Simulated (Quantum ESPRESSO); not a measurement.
Runs of Quantum ESPRESSO 7.5 on CaC2. Symmetry: I4/mmm, No. 139, tetragonal system. Conventional cell: a = 3.869 Å, b = 3.869 Å, c = 6.404 Å, α = 90.00°, β = 90.00°, γ = 90.00°. Ca (site symmetry 4/mmm) is surrounded by 10 C at 2.58 to 2.81 Å. C (site symmetry 4mm) has 1 C at 1.25 Å as nearest neighbours. The cell comes from a database or a generator and needn't be the stable form of this composition.

```tsv
task	level	potentials or basis	cell	k mesh	form of the LDA correlation	pressure (GPa)	largest force (eV/Å)
dielectric tensor	PBEsol	GBRV 1.5 PBEsol	as given	8 × 8 × 8, shifted	-	-1.1	0.86
phonons	PBEsol	GBRV 1.5 PBEsol	relaxed	6 × 6 × 6, shifted	-	0.0	-
phonons	BLYP	GBRV 1.5 PBE	relaxed	6 × 6 × 6, shifted	-	0.0	-
phonons	LDA	GBRV 1.5 LDA	relaxed	6 × 6 × 6, shifted	PZ81	0.0	-
dielectric tensor	BLYP	GBRV 1.5 PBE	as given	8 × 8 × 8, shifted	-	(a)	0.23
dielectric tensor	AM05	GBRV 1.5 PBE	as given	8 × 8 × 8, shifted	-	0.2	1.13
dielectric tensor	WC	GBRV 1.5 PBE	as given	8 × 8 × 8, shifted	-	-0.8	(b)
phonons	WC	GBRV 1.5 PBE	relaxed	6 × 6 × 6, shifted	-	0.0	-
phonons	vdW-DF-cx	GBRV 1.5 PBE	relaxed	6 × 6 × 6, shifted	-	0.0	-
phonons	revPBE	GBRV 1.5 PBE	relaxed	6 × 6 × 6, shifted	-	0.0	-
dielectric tensor	LDA	GBRV 1.5 LDA	as given	8 × 8 × 8, shifted	PZ81	-4.3	0.25
```

Alike in all rows: no spin polarisation; cutoff (eV) 612; smearing fermi-dirac 0.05 eV.

Question: Fill in the values left out.

Answer: (a) 2.7; (b) 0.94.

Caveats: the potentials were made for another functional, which shifts forces and pressure (some runs); the cell is more than 3 GPa from zero pressure, which shifts response properties (some runs).

Runs at the PBE level aren't shown here.

Timing: 11 timed runs behind this needed 2.7 to 11 min of wall time each (median 6.1 min), on 1 to 4 threads or MPI ranks of Arm Neoverse V1 or Intel Xeon at 2.5 GHz (Skylake/Cascade Lake). For example: LDA phonon run, 2.7 min on 4 MPI ranks; PBEsol phonon run, 2.9 min on 4 MPI ranks; WC phonon run, 2.9 min on 4 MPI ranks; BLYP phonon run, 3.1 min on 4 MPI ranks; revPBE phonon run, 3.1 min on 4 MPI ranks; vdW-DF-cx phonon run, 6.1 min on 4 MPI ranks. Each time covers all that its run computed. The hosts were shared with other jobs.
